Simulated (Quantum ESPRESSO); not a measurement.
**Ir2Ru3 in Quantum ESPRESSO: the effect of smearing width**

The system is Ir2Ru3, a slab with vacuum.

```
Ru Ir
1.0
     2.72491    0.00000    0.00000
    -1.36246    2.35984    0.00000
     0.00000    0.00000   23.66140
Ru Ir
3 2
Direct
  0.66667 0.33333 0.31697
  0.66667 0.33333 0.50000
  0.66667 0.33333 0.68303
  0.00000 0.00000 0.40849
  0.00000 0.00000 0.59151
```

Alike in all runs:

- Program: Quantum ESPRESSO 7.5
- Task: work function
- Functional: PBE
- Potentials or basis: PseudoDojo 0.4.1 SR PBE standard
- Cutoff: 1143 eV
- Density cutoff: 4572 eV
- k mesh: 11 × 11 × 1
- Spin: no spin polarisation

```csv
smearing width,occupations,largest force (eV/Å),work function (eV)
0.01,"fermi-dirac, width 0.01 eV",0.53,5.17
0.025,"fermi-dirac, width 0.025 eV",0.52,5.18
0.05,"fermi-dirac, width 0.05 eV",0.50,5.19
0.1,"fermi-dirac, width 0.1 eV",0.46,5.20
0.2,"fermi-dirac, width 0.2 eV",?,?
```

Problem. What does the run with smearing width 0.2 give?

Solution. Largest force 0.44 eV/Å; work function 5.18 eV.

Worked out: A straight line through the other rows of the largest force, of slope -0.784 eV/Å per unit of smearing width, extrapolates to 0.38 eV/Å, against the run's 0.44. A straight line through the other rows of the work function, of slope 0.316 eV per unit of smearing width, extrapolates to 5.23 eV, against the run's 5.18.

Time and hardware: 5 timed runs behind this took 2.9 to 3.1 min of wall time each (median 3.1 min), on 2 MPI ranks of Arm Neoverse V1. The hosts were shared, so the times are rough.
